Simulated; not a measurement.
**LaPd3, a database entry at a rescaled volume**

```
Pd La
1.0
     4.21235    0.00000    0.00000
     0.00000    4.21235    0.00000
     0.00000    0.00000    4.21235
Pd La
3 1
Direct
  0.00000 0.50000 0.50000
  0.50000 0.00000 0.50000
  0.50000 0.50000 0.00000
  0.00000 0.00000 0.00000
```

Level: PBE, collinear spin; 420 eV; 6×6×6 Γ-centred mesh; fermi-dirac occupations (width 0.1 eV); the program, fixed geometry.

The state carries no moments; the state need not be the lowest.

(1) Is the cell too large or too small?

(2) What is the formation energy?

(3) What do density and ELF say about some of the short contacts?

(4) Which element gives electrons and which takes them?

(5) What happens at the Fermi level?

Origin: a database entry at a rescaled volume. Caveats: the input typed no starting moments; f levels without a U or exact exchange are poorly placed.

## Answers

(1) The pressure is 1.7 GPa (compression positive), so with the atoms held at these fractions the cell would first expand.

(2) -0.78 eV an atom against the elements' usual phases (free molecules for gases, crystals otherwise, with no correction for O₂ or N₂), so it is bound against them; other compounds may still compete. Relaxing would lower it.

(3) Pd–Pd at 2.98 Å: least valence density 0.22 e/Å³ and ELF 0.22 there. Pd–La at 2.98 Å: least valence density 0.23 e/Å³ and ELF 0.14 there. These are pseudo-fields; inside the PAW spheres they differ from the all-electron ones.

(4) Bader charges in e: La +1.40, Pd -0.47. In the mean La gives up most and Pd takes most.

(5) It is a metal, with about 1.5 states/eV a cell as the mean within 0.25 eV of the Fermi level, mostly La d (37 %), La s (22 %) and Pd d (22 %).

Cost: the run behind this (4 atoms in its input) took 16 s on one thread (processor not recorded). The program was a development build.
